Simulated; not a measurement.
# ScBi (Fm-3m): lattice vibrations

```
Sc Bi
1.0
     0.00000    2.96990    2.96990
     2.96990    0.00000    2.96990
     2.96990    2.96990    0.00000
Sc Bi
1 1
Cartesian
  2.9699 2.9699 2.9699
  0.0000 0.0000 0.0000
```

Conventional cell: a = 5.940 Å, b = 5.940 Å, c = 5.940 Å, α = 90.00°, β = 90.00°, γ = 90.00°. Sc (atom 1) is surrounded by 6 Bi at 2.97 Å. Bi (atom 2) has 6 Sc at 2.97 Å as nearest neighbours.

Unless marked otherwise, the numbers come from PBEsol, all-electron LAPW, scalar-relativistic. k mesh 10×10×10, Fermi-Dirac smearing of 0.100 eV, basis error target 1 meV/atom. The cell was relaxed by PAW under this functional, which moved its volume by -4 % from the database entry's. The structure is one entry of a database and needn't be the stable phase.

Atoms are displaced by 0.01 Å in the smallest supercells that hold the wave vectors of a 2×2×2 mesh. Negative values stand for unstable modes.

Task: What are the phonon energies at the solved wave vectors, in cm⁻¹?

Result: 

```csv
q,point,modes (cm⁻¹)
0.000 0.000 0.000,Gamma,195.4 (×3)
0.500 0.000 0.000,L,"90.1 (×2), 105.3, 159.9 (×2), 222.1"
0.500 0.500 0.000,X,"45.2, 49.6 (×2), 190.8 (×2), 194.2"
```

Task: Is the structure dynamically stable at these wave vectors?

Result: Yes, no mode is unstable there; wave vectors off this mesh aren't tested.

Task: How do the optical zone-centre modes decompose, and which are active?

Result: Point group m-3m: Γ_opt = T1u.

```tsv
label	cm⁻¹	activity	mostly
T1u	195.4	IR	Sc (82 %)
```

In a metal the activity is that of symmetry alone; free carriers screen the infrared modes.

Task: How well do frozen-core PAW files reproduce these all-electron values?

Result: With a cutoff of 420 eV and displacements of 0.0025 Å, the r.m.s. difference over the modes is 0.0 cm⁻¹; the largest difference is 159.8 (PAW) against 159.9 cm⁻¹ (LAPW).

Task: The cell is scaled evenly to 50.819 and 53.963 Å³ (from 52.391), with free atoms relaxed and the shape held. What are the mode Grüneisen parameters γ = −d ln ω/d ln V?

Result: For the highest mode, 231.6 cm⁻¹ in the small cell and 213.2 in the large one give γ ≈ 1.38. From the change of the dynamical matrix on each mode:

```tsv
point	cm⁻¹	γ
Gamma	195.4	1.90
L	90.1	1.66
L	105.3	1.39
L	159.9	2.33
L	222.1	1.38
X	45.2	-1.14
X	49.6	0.40
X	190.8	2.09
X	194.2	2.24
```

Weighted by the modes' heat capacities at 300 K, the mean on this mesh is 1.47; it moves with the q mesh, and a coarse one overweights the zone boundary. Rows under −0.05 (1 here) are modes that soften under compression and pull towards negative thermal expansion.

Caveats: responses of metals move with mesh and smearing; no spin-orbit coupling on heavy atoms; the frozen-core PAW files of the compared runs were fitted under PBE, their cores solved anew for this functional.

Run times: of two of the runs behind this (PBEsol phonon), the shorter needed 3 min of wall time and the longer 24 min, on one thread of Arm Neoverse V2. Launch command: `dft run input.yaml --threads 1 --pin off --max-ram 3072MiB --backend cpu --events-out ev --progress --plain --runs-dir out`. The hosts were shared, and the program was a development build.
